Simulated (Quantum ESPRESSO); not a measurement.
# CsH (Fm-3m) in Quantum ESPRESSO: further runs, part 3 of 4

Quantum ESPRESSO 7.5.

## 4. Phonons, BLYP

pw.in

```
&CONTROL
  calculation = 'scf'
  prefix = 'pwscf'
  outdir = './tmp'
  pseudo_dir = './pseudo'
  tprnfor = .true.
  tstress = .true.
  disk_io = 'low'
/
&SYSTEM
  ibrav = 0
  A = 4.50851284
  nat = 2
  ntyp = 2
  ecutwfc = 72
  nbnd = 10
  input_dft = 'blyp'
  occupations = 'smearing'
  smearing = 'fd'
  degauss = 0.00367493
/
&ELECTRONS
  conv_thr = 4d-10
  electron_maxstep = 120
  mixing_beta = 0.5
/
ATOMIC_SPECIES
Cs   132.9055 Cs.upf
H      1.0080 H.upf
CELL_PARAMETERS alat
   0.0000000000    0.7071067807    0.7071067807
   0.7071067807    0.0000000000    0.7071067807
   0.7071067807    0.7071067807    0.0000000000
ATOMIC_POSITIONS alat
Cs     0.0000000000    0.0000000000    0.0000000000
H      0.7071067807    0.7071067807    0.7071067807
K_POINTS automatic
4 4 4 1 1 1
```

relax.in

```
&CONTROL
  calculation = 'vc-relax'
  prefix = 'pwscf'
  outdir = './tmp'
  pseudo_dir = './pseudo'
  tprnfor = .true.
  tstress = .true.
  disk_io = 'low'
  nstep = 40
  forc_conv_thr = 0.0001
  etot_conv_thr = 1d-06
/
&SYSTEM
  ibrav = 0
  A = 4.50851284
  nat = 2
  ntyp = 2
  ecutwfc = 72
  nbnd = 10
  input_dft = 'blyp'
  occupations = 'smearing'
  smearing = 'fd'
  degauss = 0.00367493
/
&ELECTRONS
  conv_thr = 4d-10
  electron_maxstep = 120
  mixing_beta = 0.5
/
&IONS
  ion_dynamics = 'bfgs'
/
&CELL
  cell_dynamics = 'bfgs'
  press = 0
  press_conv_thr = 0.2
/
ATOMIC_SPECIES
Cs   132.9055 Cs.upf
H      1.0080 H.upf
CELL_PARAMETERS alat
   0.0000000000    0.7071067807    0.7071067807
   0.7071067807    0.0000000000    0.7071067807
   0.7071067807    0.7071067807    0.0000000000
ATOMIC_POSITIONS alat
Cs     0.0000000000    0.0000000000    0.0000000000
H      0.7071067807    0.7071067807    0.7071067807
K_POINTS automatic
4 4 4 1 1 1
```

scf2.in

```
&CONTROL
  calculation = 'scf'
  prefix = 'pwscf'
  outdir = './tmp'
  pseudo_dir = './pseudo'
  tprnfor = .true.
  tstress = .true.
  disk_io = 'low'
/
&SYSTEM
  ibrav = 0
  A = 4.65808703
  nat = 2
  ntyp = 2
  ecutwfc = 72
  nbnd = 10
  input_dft = 'blyp'
  occupations = 'fixed'
/
&ELECTRONS
  conv_thr = 1d-13
  electron_maxstep = 120
  mixing_beta = 0.5
  startingpot = 'file'
  startingwfc = 'file'
/
ATOMIC_SPECIES
Cs   132.9055 Cs.upf
H      1.0080 H.upf
CELL_PARAMETERS alat
   0.0000000000    0.7071067813    0.7071067813
   0.7071067813    0.0000000000    0.7071067813
   0.7071067813    0.7071067813    0.0000000000
ATOMIC_POSITIONS alat
Cs     0.0000000000    0.0000000000    0.0000000000
H      0.7071067813    0.7071067813    0.7071067813
K_POINTS automatic
4 4 4 1 1 1
```

ph.in

```
phonons of CsH
&INPUTPH
  prefix = 'pwscf'
  outdir = './tmp'
  tr2_ph = 1d-18
  fildyn = 'dyn'
  niter_ph = 90
  alpha_mix(1) = 0.7
  epsil = .true.
/
0.0000000000 0.0000000000 0.0000000000
```

dynmat.in

```
&INPUT
  fildyn = 'dyn'
  asr = 'crystal'
  lperm = .true.
  filout = 'dynmat.disp'
  fileig = 'dynmat.eig'
/
```

dynmat_lo.in

```
&INPUT
  fildyn = 'dyn'
  asr = 'crystal'
  filout = 'dynmat_lo.disp'
  fileig = 'dynmat_lo.eig'
  q(1) = 0
  q(2) = 0
  q(3) = 1
/
```

Potentials or basis: PseudoDojo 0.4.1 SR PBE standard.

The run is started by

```sh
$ OMP_NUM_THREADS=1 pw.x -in pw.in > pw.out
$ OMP_NUM_THREADS=1 pw.x -in relax.in > relax.out
$ OMP_NUM_THREADS=1 pw.x -in scf2.in > scf2.out
$ OMP_NUM_THREADS=1 ph.x -in ph.in > ph.out
$ OMP_NUM_THREADS=1 dynmat.x -in dynmat.in > dynmat.out
$ OMP_NUM_THREADS=1 dynmat.x -in dynmat_lo.in > dynmat_lo.out
```

pw.out:

```text
This program is part of the open-source Quantum ESPRESSO suite
     for quantum simulation of materials; please cite
         "P. Giannozzi et al., J. Phys.:Condens. Matter 21 395502 (2009);
         "P. Giannozzi et al., J. Phys.:Condens. Matter 29 465901 (2017);
         "P. Giannozzi et al., J. Chem. Phys. 152 154105 (2020);
     in publications or presentations arising from this work. More details at

     IMPORTANT: XC functional enforced from input :
     Exchange-correlation= BLYP
                           (   1   3   1   3   0   0   0)
     Any further DFT definition will be discarded
     Please, verify this is what you really want

     Message from routine setup:
     using ibrav=0 with symmetry is DISCOURAGED, use correct ibrav instead

     G-vector sticks info
     --------------------
     sticks:   dense  smooth     PW     G-vecs:    dense   smooth      PW
     Sum        1429    1429    421                35989    35989    5601

     Using Slab Decomposition

     bravais-lattice index     =            0
     lattice parameter (alat)  =       8.5199  a.u.
     unit-cell volume          =     437.3021 (a.u.)^3
     number of atoms/cell      =            2
     number of atomic types    =            2
     number of electrons       =        10.00
     number of Kohn-Sham states=           10
     kinetic-energy cutoff     =      72.0000  Ry
     charge density cutoff     =     288.0000  Ry
     scf convergence threshold =      4.0E-10
     mixing beta               =       0.5000
     number of iterations used =            8  plain     mixing
     Exchange-correlation= BLYP
                           (   1   3   1   3   0   0   0)

     celldm(1)=   8.519854  celldm(2)=   0.000000  celldm(3)=   0.000000
     celldm(4)=   0.000000  celldm(5)=   0.000000  celldm(6)=   0.000000

[... 8 lines left out ...]
               b(3) = (  0.707107  0.707107 -0.707107 )

     PseudoPot. # 1 for Cs read from file:
     Cs.upf
     Pseudo is Norm-conserving + core correction, Zval =  9.0
     Generated using ONCVPSP code by D. R. Hamann
     Using radial grid of 2414 points,  8 beta functions with:
                l(1) =   0
                l(2) =   0
                l(3) =   1
                l(4) =   1
                l(5) =   2
                l(6) =   2
                l(7) =   3
                l(8) =   3

     PseudoPot. # 2 for H  read from file:
     H.upf
     Pseudo is Norm-conserving, Zval =  1.0
     Generated using ONCVPSP code by D. R. Hamann
     Using radial grid of 1166 points,  3 beta functions with:
                l(1) =   0
                l(2) =   0
                l(3) =   1

     atomic species   valence    mass     pseudopotential
     Cs                9.00   132.90550     Cs( 1.00)
     H                 1.00     1.00800     H ( 1.00)

     48 Sym. Ops., with inversion, found

   Cartesian axes

     site n.     atom                  positions (alat units)
         1        Cs     tau(   1) = (   0.0000000   0.0000000   0.0000000  )
         2        H      tau(   2) = (   0.7071068   0.7071068   0.7071068  )

     number of k points=    10  Fermi-Dirac smearing, width (Ry)=  0.0037
                       cart. coord. in units 2pi/alat
        k(    1) = (   0.0883883   0.0883883   0.0883883), wk =   0.0625000
        k(    2) = (   0.2651650   0.2651650  -0.0883883), wk =   0.1875000
        k(    3) = (  -0.2651650  -0.2651650   0.4419417), wk =   0.1875000
        k(    4) = (  -0.0883883  -0.0883883   0.2651650), wk =   0.1875000
        k(    5) = (   0.4419417   0.0883883   0.0883883), wk =   0.1875000
        k(    6) = (  -0.0883883  -0.4419417   0.6187184), wk =   0.3750000
        k(    7) = (   0.0883883  -0.2651650   0.4419417), wk =   0.3750000
        k(    8) = (  -0.6187184   0.0883883   0.0883883), wk =   0.1875000
        k(    9) = (   0.2651650   0.2651650   0.2651650), wk =   0.0625000
        k(   10) = (  -0.2651650  -0.2651650   0.7954951), wk =   0.1875000

     Dense  grid:    35989 G-vectors     FFT dimensions: (  48,  48,  48)

     Initial potential from superposition of free atoms

     starting charge       9.9618, renormalised to      10.0000
     Starting wfcs are    6 randomized atomic wfcs +    4 random wfcs

     Self-consistent Calculation

     iteration #  1     ecut=    72.00 Ry     beta= 0.50
     Davidson diagonalization with overlap
     ethr =  1.00E-02,  avg # of iterations =  6.4

     total energy              =     -47.70974358 Ry
     estimated scf accuracy    <       0.20696994 Ry

     iteration #  2     ecut=    72.00 Ry     beta= 0.50
     Davidson diagonalization with overlap
     ethr =  2.07E-03,  avg # of iterations =  1.9

     total energy              =     -47.73845687 Ry
     estimated scf accuracy    <       0.00501270 Ry

     iteration #  3     ecut=    72.00 Ry     beta= 0.50
     Davidson diagonalization with overlap
     c_bands:  1 eigenvalues not converged
     ethr =  5.01E-05,  avg # of iterations =  8.6

     total energy              =     -47.73968794 Ry
     estimated scf accuracy    <       0.00071487 Ry

     iteration #  4     ecut=    72.00 Ry     beta= 0.50
     Davidson diagonalization with overlap
     ethr =  7.15E-06,  avg # of iterations =  4.4

     total energy              =     -47.73974092 Ry
     estimated scf accuracy    <       0.00004853 Ry

     iteration #  5     ecut=    72.00 Ry     beta= 0.50
     Davidson diagonalization with overlap
     ethr =  4.85E-07,  avg # of iterations =  4.3

     total energy              =     -47.73976614 Ry
     estimated scf accuracy    <       0.00001380 Ry

     iteration #  6     ecut=    72.00 Ry     beta= 0.50
     Davidson diagonalization with overlap
     ethr =  1.38E-07,  avg # of iterations =  2.2

     total energy              =     -47.73976891 Ry
     estimated scf accuracy    <       0.00000017 Ry

     iteration #  7     ecut=    72.00 Ry     beta= 0.50
     Davidson diagonalization with overlap
     ethr =  1.70E-09,  avg # of iterations =  5.1

     total energy              =     -47.73976943 Ry
     estimated scf accuracy    <       0.00000003 Ry

     iteration #  8     ecut=    72.00 Ry     beta= 0.50
     Davidson diagonalization with overlap
     ethr =  3.14E-10,  avg # of iterations =  3.1

     total energy              =     -47.73976943 Ry
     estimated scf accuracy    <          3.0E-09 Ry

     iteration #  9     ecut=    72.00 Ry     beta= 0.50
     Davidson diagonalization with overlap
     ethr =  3.03E-11,  avg # of iterations =  3.8

     End of self-consistent calculation

          k = 0.0884 0.0884 0.0884 (  4525 PWs)   bands (ev):

   -17.8194  -4.4228  -4.2995  -4.2995   2.1725   8.3594   8.9468   8.9468
     9.3322  10.2659

          k = 0.2652 0.2652-0.0884 (  4522 PWs)   bands (ev):

   -17.7762  -4.8244  -4.4401  -4.3370   2.9708   7.0888   8.2031   8.9411
     9.9576  10.4696

          k =-0.2652-0.2652 0.4419 (  4498 PWs)   bands (ev):

   -17.7505  -5.0524  -4.4504  -4.4044   3.3883   6.3568   8.3801   8.6920
    10.6357  11.9141

          k =-0.0884-0.0884 0.2652 (  4529 PWs)   bands (ev):

   -17.7942  -4.6428  -4.3680  -4.3562   2.5987   7.7139   8.2555   9.1758
     9.6686  10.1910

          k = 0.4419 0.0884 0.0884 (  4519 PWs)   bands (ev):

   -17.7586  -4.8468  -4.4876  -4.4627   2.7838   7.3282   8.0160   9.7581
    10.1345  11.1702

          k =-0.0884-0.4419 0.6187 (  4505 PWs)   bands (ev):

   -17.7331  -4.8796  -4.6980  -4.5261   2.8957   7.3797   8.2157   9.3761
    11.0330  11.7045

          k = 0.0884-0.2652 0.4419 (  4509 PWs)   bands (ev):

   -17.7508  -4.9242  -4.5594  -4.4219   3.1040   7.0189   7.9758   9.1441
    10.4087  11.3526

          k =-0.6187 0.0884 0.0884 (  4505 PWs)   bands (ev):

   -17.7333  -4.9432  -4.5972  -4.5282   2.6062   7.0484   8.9367  10.5898
    10.7099  12.2119

          k = 0.2652 0.2652 0.2652 (  4525 PWs)   bands (ev):

   -17.7654  -4.9995  -4.3646  -4.3646   3.2981   6.4087   8.5670   8.5670
    10.3162  11.1765

          k =-0.2652-0.2652 0.7955 (  4501 PWs)   bands (ev):

   -17.7402  -4.9338  -4.6647  -4.4329   3.1505   6.9235   8.2263   9.1924
    10.9592  11.0894

     the Fermi energy is     4.9541 ev

!    total energy              =     -47.73976943 Ry
     estimated scf accuracy    <          1.0E-10 Ry
     smearing contrib. (-TS)   =      -0.00000000 Ry
     internal energy E=F+TS    =     -47.73976943 Ry

     The total energy is F=E-TS. E is the sum of the following terms:
     one-electron contribution =      -7.03798877 Ry
     hartree contribution      =       6.40719424 Ry
     xc contribution           =     -14.27825289 Ry
     ewald contribution        =     -32.83072202 Ry

     convergence has been achieved in   9 iterations

     Forces acting on atoms (cartesian axes, Ry/au):

     atom    1 type  1   force =     0.00000000   -0.00000000    0.00000000
     atom    2 type  2   force =     0.00000000   -0.00000000    0.00000000

     Total force =     0.000000     Total SCF correction =     0.000000

     Computing stress (Cartesian axis) and pressure

          total   stress  (Ry/bohr**3)                   (kbar)     P=        9.77
   0.00006644  -0.00000000  -0.00000000            9.77       -0.00       -0.00
  -0.00000000   0.00006644  -0.00000000           -0.00        9.77       -0.00
  -0.00000000  -0.00000000   0.00006644           -0.00       -0.00        9.77

=------------------------------------------------------------------------------=
   JOB DONE.
=------------------------------------------------------------------------------=
```

It took 1.9 min on 1 thread of Intel Xeon 6975P-C (Granite Rapids), shared host; peak memory 0.11 GiB.

What came out:

* Free energy: -649.5520 eV
* Relaxed volume: 35.73 Å³/atom
* Relaxed cell: a = 4.658 Å, b = 4.658 Å, c = 4.658 Å, α = 60.00°, β = 60.00°, γ = 60.00°
* Space group after relaxing (to 0.05 Å): Fm-3m (No. 225)
* Pressure after relaxing: 0.0 GPa
* Electronic dielectric tensor (diagonal): 2.81
* Born charges (mean of the diagonal): Cs +1.13; H -1.13 e
* Highest phonon frequency at Γ, LO-TO splitting left out: 327 cm⁻¹
* Static dielectric tensor (diagonal): 11.64

Step by step:
| step | energy change (eV) | largest force (eV/Å) | pressure (GPa) | volume (Å³) |
| --- | --- | --- | --- | --- |
| 1 | 0.0000 | 0.0000 | 0.98 | 64.80 |
| 2 | -0.0019 | 0.0000 | 0.92 | 65.12 |
| 3 | -0.0039 | 0.0000 | 0.86 | 65.48 |
| 4 | -0.0066 | 0.0000 | 0.76 | 66.02 |
| 5 | -0.0101 | 0.0000 | 0.63 | 66.83 |
| 6 | -0.0143 | 0.0000 | 0.44 | 68.06 |
| 7 | -0.0179 | 0.0000 | 0.19 | 69.94 |
| 8 | -0.0188 | 0.0000 | 0.01 | 71.37 |
| 9 | -0.0188 | 0.0000 | 0.00 | 71.47 |

Final structure:
```xyz
2
Lattice="0.0000 3.2938 3.2938 3.2938 0.0000 3.2938 3.2938 3.2938 0.0000" Properties=species:S:1:pos:R:3 pbc="T T T"
Cs    0.0000    0.0000    0.0000
H     3.2938    3.2938    3.2938
```

Phonon frequencies in cm⁻¹ (negative: imaginary):
```
              q point           frequencies
(0.000, 0.000, 0.000)  10 10 10 327 327 327
```

Electronic dielectric tensor:
```
2.81 0.00 0.00
0.00 2.81 0.00
0.00 0.00 2.81
```

Born effective charge tensors (e):
atom 1, Cs
```
1.13 0.00 0.00
0.00 1.13 0.00
0.00 0.00 1.13
```
atom 2, H
```
-1.13  0.00  0.00
 0.00 -1.13  0.00
 0.00  0.00 -1.13
```

Optical modes at Γ, degenerate ones joined, polar ones without the macroscopic field:
```
cm⁻¹  components  symmetry  active in  IR intensity, summed ((D/Å)²/amu)
 315           3       T1u         IR                              88.13
```

Zone-centre frequencies without and with the macroscopic field along z (cm⁻¹):
```tsv
	optical modes in rising order
without	315 315 315
with the field	315 315 642
```

Static dielectric tensor, electrons and zone-centre modes:
```
11.64  0.00  0.00
 0.00 11.64  0.00
 0.00  0.00 11.64
```

Caveat: the potentials were made for another functional, which shifts forces and pressure. The run has no spin-orbit coupling, so splittings on Cs are missing.

(Part 3 of 4 ends here.)
